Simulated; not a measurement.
## Rigid-band transport of added carriers in CdCl$_{2}$ (computed with an electronic-structure code)

Space group R-3m (No. 166), 3 atoms in the cell of the first input below: a = 6.312 Å, b = 6.312 Å, c = 6.312 Å, α = 35.25°, β = 35.25°, γ = 35.25°.

The structure is a measured one, not always of the ambient phase, with its volume kept and shape and atoms relaxed (pressure 0.2 GPa with this functional, without spin–orbit coupling). Functional: PBEsol.

Spin–orbit coupling is left out. Kohn–Sham gap between the band edges found on a fine mesh: 3.49 eV.

Levels at points 0.012 Å⁻¹ about the band edges give the masses:

```yaml
crystal:
  lattice:
    - [1.9113180789, 1.1035000073, 5.9134226303]
    - [-1.9113180789, 1.1035000073, 5.9134226303]
    - [0.0, -2.2070000147, 5.9134226303]
  atoms:
    - { symbol: Cd, position: [0.0, 0.0, 0.0] }
    - { symbol: Cl, position: [0.7467430377, 0.7467430377, 0.7467430377] }
    - { symbol: Cl, position: [0.2532569623, 0.2532569623, 0.2532569623] }
basis:
  ecutwfc: 420
  ecutrho_ratio: 4
kpoints:
  mp_grid: { grid: [10, 10, 10] }
hamiltonian:
  xc: pbesol
scf:
  occupations: { method: gaussian, width: 0.05 }
output:
  forces: true
  stress: true
  eigenvalues: true
  eigenstates:
    kpoints:
      - [0.0, -0.5, -0.5]
      - [0.003650349, -0.503650349, -0.5]
      - [-0.003650349, -0.496349651, -0.5]
      - [0.00210753, -0.49789247, -0.50421506]
      - [-0.00210753, -0.50210753, -0.49578494]
      - [0.011293805, -0.488706195, -0.488706195]
      - [-0.011293805, -0.511293805, -0.511293805]
      - [0.004071435, -0.501090938, -0.502980497]
      - [-0.004071435, -0.498909062, -0.497019503]
      - [0.010567113, -0.49459526, -0.492014074]
      - [-0.010567113, -0.50540474, -0.507985926]
      - [0.009476175, -0.490523825, -0.494994571]
      - [-0.009476175, -0.509476175, -0.505005429]
      - [0.009844794, -0.494370265, -0.495913084]
      - [-0.009844794, -0.505629735, -0.504086916]
      - [0.0, 0.0, 0.0]
      - [0.003650349, -0.003650349, 0.0]
      - [-0.003650349, 0.003650349, 0.0]
      - [0.00210753, 0.00210753, -0.00421506]
      - [-0.00210753, -0.00210753, 0.00421506]
      - [0.011293805, 0.011293805, 0.011293805]
      - [-0.011293805, -0.011293805, -0.011293805]
      - [0.004071435, -0.001090938, -0.002980497]
      - [-0.004071435, 0.001090938, 0.002980497]
      - [0.010567113, 0.00540474, 0.007985926]
      - [-0.010567113, -0.00540474, -0.007985926]
      - [0.009476175, 0.009476175, 0.005005429]
      - [-0.009476175, -0.009476175, -0.005005429]
      - [0.009844794, 0.005629735, 0.004086916]
      - [-0.009844794, -0.005629735, -0.004086916]
    de_dk: true
    e_range: [-2.345499607199, 2.344713006164]
```

```bash
dft run input.yaml --threads 4 --pin off --max-ram 9216MiB --backend cpu --events-out ev --progress --plain --runs-dir out
```

Time: 3.5 s on 4 threads of Arm Neoverse V1, on a shared host, peak memory 0.45 GiB.

Edges at k = (0.000, -0.500, -0.500) and (0.000, 0.000, 0.000); masses in electron masses along fixed Cartesian directions (which need not be the axes of a valley), negative for hole-like bands, for at most the three nearest levels of the same spin at these k-points, within 0.3 eV:

| edge | band | from the edge (meV) | degeneracy | x | y | z | 111 |
| --- | --- | --- | --- | --- | --- | --- | --- |
| valence | 1 | 0 | 1 | -2.074 | -2.241 | -0.808 | -0.720 |
| valence | 2 | 65 | 1 | -2.431 | -0.840 | -2.260 | -5.3 |
| conduction | 1 | 0 | 1 | 0.347 | 0.347 | 0.406 | 0.364 |

These curvatures agree with the slopes at the same points. They hold at the edge alone, and further out the bands need not be parabolic.

The states of the whole zone with their velocity products:

```yaml
crystal:
  lattice:
    - [1.9113180789, 1.1035000073, 5.9134226303]
    - [-1.9113180789, 1.1035000073, 5.9134226303]
    - [0.0, -2.2070000147, 5.9134226303]
  atoms:
    - { symbol: Cd, position: [0.0, 0.0, 0.0] }
    - { symbol: Cl, position: [0.7467430377, 0.7467430377, 0.7467430377] }
    - { symbol: Cl, position: [0.2532569623, 0.2532569623, 0.2532569623] }
basis:
  ecutwfc: 420
  ecutrho_ratio: 4
kpoints:
  mp_grid: { grid: [10, 10, 10] }
hamiltonian:
  xc: pbesol
scf:
  occupations: { method: gaussian, width: 0.05 }
output:
  forces: true
  stress: true
  eigenvalues: true
  states_by_energy: { minimum_broadening: 0.05 }
```

```bash
dft run input.yaml --threads 4 --pin off --max-ram 9216MiB --backend cpu --events-out ev --progress --plain --runs-dir out
```

Time: 6 min on 4 threads of Arm Neoverse V1, on a shared host, peak memory 1.5 GiB.

From that table, at a constant relaxation time τ with Fermi–Dirac weights and rigid bands:

```csv
T (K),doping (cm⁻³),μ − E_F (eV),σ_xx/τ (10²⁰/Ω m s),S_xx (μV/K),Lorenz (10⁻⁸ V²/K²),"ħω_p,xx (eV)"
600,n 1e19,1.729,0.00745,-263,1.88,0.191
600,p 1e19,-1.449,0.000997,691,1.27,0.070
600,n 1e20,1.930,0.0697,-100,2.13,0.584
600,p 1e20,-1.568,0.00996,492,1.27,0.221
600,n 1e21,2.491,0.476,-27,2.42,1.526
600,p 1e21,-1.692,0.0985,295,1.28,0.694
```

A solid of this composition melts, sublimes or decomposes by about 840 K (handbook value), so the run's rows at 900 K, above that, are left out.

Problem. Which of the dopings listed at 600 K has the largest power factor S²σ/τ along x?

Solution. n 1e19: 0.52, p 1e19: 0.48, n 1e20: 0.7, p 1e20: 2.4, n 1e21: 0.35, p 1e21: 8.6 (10¹¹ W/m K² s), so p 1e21 cm⁻³, if τ is the same for all.

Problem. What conductivity mass along x follows from the plasma energy at 1e19 electrons per cm³ and 600 K, and how does it compare with the band-edge mass?

Solution. (ħω_p)² = ħ² n e²/(ε0 m) gives m = 0.378, against 0.347 at the edge: the two agree within a tenth.

Caveats: changes of phase at these temperatures weren't checked; crystals with gaps this wide can seldom be doped to such densities with both signs of carrier, so the rows show what the bands would give; no dispersion term, layers or molecules are underbound; no scattering is computed, and the gap isn't corrected.

Electrons and holes in CdCl₂ behave very differently. The conduction edge at Γ is mainly Cd 5s with antibonding Cl character. Its isotropic s orbitals overlap well even across the layers, so the mass is light and only slightly larger along z (0.406 against 0.347). The valence states are largely Cl 3p, whose weaker dispersion gives lower hole conductivity but a larger Seebeck coefficient at every listed doping.

The electron gas becomes degenerate by 1e21 cm⁻³, where its Lorenz number nears the metallic value and S collapses. The holes keep a large S, and their Lorenz number stays below even the nondegenerate parabolic value, which suggests transport through a narrow, non-parabolic band. Holes therefore have the larger power factor per τ at the two higher dopings, but not at 1e19 cm⁻³. Their value is still rising at the last row, so no optimum is located. Holes in ionic halides also tend to self-trap, which could replace this band transport with hopping.
